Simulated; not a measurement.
## NbB2 under changes of volume

One of the cells (9.089 Å³/atom); the others are scaled copies at fixed shape and fractional positions:

```
CELL_PARAMETERS angstrom
3.08600 0.00000 0.00000
-1.54300 2.67255 0.00000
0.00000 0.00000 3.30600
ATOMIC_POSITIONS crystal
Nb 0.00000 0.00000 0.00000
B 0.66667 0.33333 0.50000
B 0.33333 0.66667 0.50000
```

- Program: an electronic-structure code
- Functional: PBEsol
- Potentials or basis: all-electron LAPW, scalar-relativistic
- Cutoff: 271 eV (chosen from the basis error)
- Basis error allowed: 0.002 eV/atom
- k mesh: 10 × 10 × 8
- Occupations: fermi-dirac, width 0.05 eV
- Spin: no spin polarisation

```csv
volume (Å³/atom),energy over the lowest point (meV/atom),pressure (GPa)
8.543,35.74,21.7
8.725,15.67,13.9
8.907,?,?
9.089,0.00,0.4
9.271,2.88,-5.4
9.452,12.01,-10.6
9.634,26.80,-15.3
```

What does the run at 8.907 Å³/atom give?

Energy over the lowest point 4.02 meV/atom; pressure 6.8 GPa.

Worked out: A Birch-Murnaghan fit of order 3 (a polynomial in V^(-2/3)) to the other rows has its minimum at 9.10 Å³/atom with B0 = V·E''(V) = 302 GPa and B' = 3.9 at fixed shape and positions, which overstates the stiffness. It gives 4.02 meV/atom at 8.907 Å³/atom, against the run's 4.02, and -dE/dV = 6.8 GPa, against 6.8.

Energies are extrapolated to zero smearing.

Timing: 7 timed runs behind this (PBEsol single point; inputs of 3 atoms) needed 6 to 6.8 s of wall time each (median 6.5 s), on 2 threads of Arm Neoverse V1. Launch command: `dft run input.yaml --threads 2 --pin off --max-ram 6144MiB --backend cpu --events-out ev --progress --plain --runs-dir out`. The hosts were shared, and the program was a development build.
